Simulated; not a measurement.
Geometry optimisation: input, command and trajectory.

```yaml
crystal:
  lattice:
    - [-1.8952550448, 1.8952550448, 4.3338053993]
    - [1.8952550448, -1.8952550448, 4.3338053993]
    - [1.8952550448, 1.8952550448, -4.3338053993]
  atoms:
    - { symbol: Ta, position: [0.0, 0.0, 0.0] }
    - { symbol: Ga, position: [0.5, 0.5, 0.0] }
    - { symbol: Ga, position: [0.75, 0.25, 0.5] }
    - { symbol: Ga, position: [0.25, 0.75, 0.5] }
basis:
  ecutwfc: 420
kpoints:
  mp_grid: { grid: [16, 16, 16] }
hamiltonian:
  xc: pbe
scf:
  occupations: { method: gaussian, width: 0.1 }
output:
  forces: true
  stress: true
  eigenvalues: true
relax:
  adjacent_minimum: "off"
  f_tol: 0.01
  max_steps: 30
  cell: { stress_tol: 0.1, fix: [volume] }
```

```bash
dft run input.yaml --threads 1 --pin off --max-ram 2560MiB --backend cpu --events-out ev --progress --plain --runs-dir out
```

Level of theory: DFT PBE, scalar-relativistic, plane waves, PAW.

The volume is held at 0.97 times that of the relaxed cell.

Of 3 frames 3 are shown, positions in Å and forces in eV/Å; the SCF threshold varies from step to step. Steps run on the plane waves of an earlier cell, with a Pulay correction in the pressure. The basis is chosen afresh for the last frame, the zero of the energies, and at times for earlier ones too; energy and pressure step there, also at an unchanged geometry.

```xyz
4
Lattice="-1.8953 1.8953 4.3338 1.8953 -1.8953 4.3338 1.8953 1.8953 -4.3338" Properties=species:S:1:pos:R:3:forces:R:3 pbc="T T T" step=1 free_energy_over_end_meV_per_atom=0.01 pressure_GPa=4.12
Ta    0.0000    0.0000    0.0000    0.0000    0.0000    0.0000
Ga    0.0000    0.0000    4.3338    0.0000    0.0000    0.0000
Ga    0.0000    1.8953    2.1669    0.0000    0.0000    0.0000
Ga    1.8953    0.0000    2.1669    0.0000    0.0000    0.0000
4
Lattice="-1.8965 1.8965 4.3281 1.8965 -1.8965 4.3281 1.8965 1.8965 -4.3281" Properties=species:S:1:pos:R:3:forces:R:3 pbc="T T T" step=2 free_energy_over_end_meV_per_atom=0.00 pressure_GPa=4.11
Ta    0.0000    0.0000    0.0000    0.0000    0.0000    0.0000
Ga    0.0000    0.0000    4.3281    0.0000    0.0000    0.0000
Ga    0.0000    1.8965    2.1640    0.0000    0.0000    0.0000
Ga    1.8965    0.0000    2.1640    0.0000    0.0000    0.0000
4
Lattice="-1.8965 1.8965 4.3281 1.8965 -1.8965 4.3281 1.8965 1.8965 -4.3281" Properties=species:S:1:pos:R:3:forces:R:3 pbc="T T T" step=3 free_energy_over_end_meV_per_atom=0.00 pressure_GPa=4.11
Ta    0.0000    0.0000    0.0000    0.0000    0.0000    0.0000
Ga    0.0000    0.0000    4.3281    0.0000    0.0000    0.0000
Ga    0.0000    1.8965    2.1640    0.0000    0.0000    0.0000
Ga    1.8965    0.0000    2.1640    0.0000    0.0000    0.0000
```

It took 2.5 min on 1 thread of AMD EPYC 7R43 64-Core Processor (Zen 3) (shared host), peak memory 0.82 GiB.

Spin–orbit coupling is left out, which can shift energies with elements as heavy as these.